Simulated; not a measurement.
EuMn2P2:

```xyz
5
Lattice="4.1430 0.0000 0.0000 -2.0715 3.5879 0.0000 0.0000 0.0000 7.0340" Properties=species:S:1:pos:R:3 pbc="T T T"
Eu    0.0000    0.0000    0.0000
Mn    2.0715    1.1960    2.6729
Mn    0.0000    2.3920    4.3611
P     2.0715    1.1960    5.2052
P     0.0000    2.3920    1.8288
```

Alike in all runs: program unnamed; functional PBEsol; potentials or basis built-in PAW; cutoff 420 eV (not typed: the program's choice for these potentials); k mesh 8 × 8 × 4; occupations fermi-dirac, width 0.05 eV.

Starts and where they ended:

```csv
start,free energy over the lowest (meV/atom),net moment (μB),site or absolute moments (μB),gap
no spin polarisation,1779.0,-,-,none (metal or under the smearing width)
"collinear spin, antiferromagnetic start of up to 7 μB",0.0,6.86,"Eu +6.65; Mn -3.61, +3.63; P -0.02",none (metal or under the smearing width)
"collinear spin, ferromagnetic start of up to 8.5 μB",124.2,13.75,Eu +6.64; Mn +3.26; P -0.10,none (metal or under the smearing width)
"collinear spin, random start of up to 5.79 μB",0.0,6.86,"Eu +6.65; Mn -3.61, +3.63; P -0.02",none (metal or under the smearing width)
"collinear spin, ferrimagnetic start of up to 7 μB",0.0,6.86,"Eu +6.65; Mn -3.61, +3.63; P -0.02",none (metal or under the smearing width)
"collinear spin, ferromagnetic start of up to 7 μB",124.2,13.75,Eu +6.64; Mn +3.26; P -0.10,none (metal or under the smearing width)
```

The spin-polarised runs without a constraint all converged, yet they end up to 124 meV/atom apart: a converged run can sit in a state that isn't the lowest. Allowing spin polarisation gains 1779 meV/atom. A still lower state may exist.

Caveats: the cell is far from rest, so the order of the states can change on relaxing; without U or exact exchange the f levels are misplaced, which can close gaps and shift moments and volumes; forces of over 1 eV/Å show positions far from the minimum, so gaps and moduli don't describe the material at rest; spin-orbit coupling is left out, which moves the levels of the heavy elements (some runs); the magnetic or orbital state may not be the lowest (some runs).

Run times: 6 timed runs behind this (PBEsol single point; inputs of 5 atoms) took 6.1 to 55 s of wall time each (median 33 s), on 2 threads of Arm Neoverse V1. Launch command: `dft run input.yaml --threads 2 --pin off --max-ram 5632MiB --backend cpu --events-out ev --progress --plain --runs-dir out`. The hosts were shared, so the times are rough. The program was a development build.
